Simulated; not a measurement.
## SrCd: comparing deformations

The calculation used an electronic-structure code, DFT r2SCAN, scalar-relativistic, plane waves, PAW. Settings: plane waves to 500 eV, k-mesh 12×12×12 (Γ-centred), Gaussian smearing 0.15 eV. No spin polarisation. Energies are free energies at this smearing, counted from the undisturbed cell; pressure is positive in compression.

Zero of the scan (as given, not relaxed at this level; it stands at 0.8 GPa, and it needn't be the usual structure):

```
Sr Cd
1.0
     4.00300    0.00000    0.00000
     0.00000    4.00300    0.00000
     0.00000    0.00000    4.00300
Sr Cd
1 1
Direct
  0.50000 0.50000 0.50000
  0.00000 0.00000 0.00000
```

The cell is strained by ε times a Voigt pattern (xx, yy, zz, yz, xz, xy; engineering shear) with fractional coordinates fixed. τ = (1/V0) dE/dε comes from the stress tensor. Of each scan, only the three points used here are listed.

```csv
pattern,ε,τ (GPa)
"(1, -1, 0, 0, 0, 0)",-0.0187,-0.755
"(1, -1, 0, 0, 0, 0)",0.0000,0.000
"(1, -1, 0, 0, 0, 0)",0.0187,0.755
"(1, 1, 0, 0, 0, 0)",-0.0250,-5.09
"(1, 1, 0, 0, 0, 0)",0.0000,-1.54
"(1, 1, 0, 0, 0, 0)",0.0250,1.47
"(0, 0, 1, 0, 0, 0)",-0.0250,-1.956
"(0, 0, 1, 0, 0, 0)",0.0000,-0.770
"(0, 0, 1, 0, 0, 0)",0.0250,0.182
```

Problem. Which constants do the scans give, and which deformation costs least for the same size of strain tensor?

Solution. The slope dτ/dε at zero (parabola through three points) is pᵀCp: (1, -1, 0, 0, 0, 0) gives 2(C11 − C12) = 40 GPa; (1, 1, 0, 0, 0, 0) gives 2(C11 + C12) = 131 GPa; (0, 0, 1, 0, 0, 0) gives C11 = 43 GPa. The size of the strain tensor, ε:ε, is ε² times 2.0, 2.0, 1.0. Per unit of it the stiffnesses are 20, 66, 43 GPa, so (1, -1, 0, 0, 0, 0) is the softest of these: at ε:ε = (1 %)² the quadratic term costs 0.20 meV/atom against 0.66 for the stiffest. The starting stress shifts them by about its own size.

Problem. What else follows for this cubic crystal?

Solution. From the unrounded slopes C11 = 42.8 and C12 = 22.8 GPa, so B = (C11 + 2 C12)/3 = 29 GPa and the Poisson ratio for a pull along a cube edge is C12/(C11 + C12) = 0.35. Symmetry also asks 2(C11 − C12) = 40 GPa, against 40 from its own scan.

In a metal these slopes depend on the k mesh and the smearing.

Run times: 31 of the runs behind this (r2SCAN single point; inputs of 2 atoms) needed 11 to 70 s of wall time each (median 32 s), on one thread of Arm Neoverse V1 or Arm Neoverse V2. Launch command: `dft run input.yaml --threads 1 --pin off --max-ram 2560MiB --backend cpu --events-out ev --progress --plain --runs-dir out`. The hosts were shared, and the program was a development build.
